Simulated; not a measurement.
TiSi:

```
Ti Si
1.0
     3.79895    0.00000    0.00000
     0.00000    1.80670    2.13948
     0.00000   -1.80670    2.13948
Ti Si
1 1
Direct
  0.00000 0.04484 0.04484
  0.50000 0.55666 0.55666
```

The cell comes from a database or a generator and needn't be the stable form of this composition.

Base run:

```yaml
Program: an electronic-structure code
Functional: LDA
Potentials_or_basis: built-in PAW
Cutoff: "420 eV (not typed: the program's choice for these potentials)"
k_mesh: 7 × 10 × 10
Occupations: fermi-dirac, width 0.05 eV
Spin: no spin polarisation
```

Its results: band gap on the k mesh none (metal or under the smearing width); pressure -8.0 GPa; largest force 0.033 eV/Å.

**Question.** The run is repeated on the same cell with these changes: functional from LDA to r2SCAN; cutoff from 420 eV (not typed: the program's choice for these potentials) to 500 eV (not typed: the program's choice for these potentials). What comes out?

**Answer.** Band gap on the k mesh none (metal or under the smearing width); pressure -2.0 GPa; largest force 0.047 eV/Å.

Caveats: the PAW data sets come from PBE, with cores solved anew for the run's functional, which leaves a small shift of forces and pressure.

Wall-clock times with 2 atoms in the input: LDA band structure, 5.7 s; r2SCAN band structure, 12 s. They ran on 2 threads of Arm Neoverse V1. Launch command: `dft run input.yaml --threads 2 --pin off --max-ram 5632MiB --backend cpu --events-out ev --progress --plain --runs-dir out`. This isn't a like-for-like benchmark. The hosts were shared with other jobs. The program was a development build.
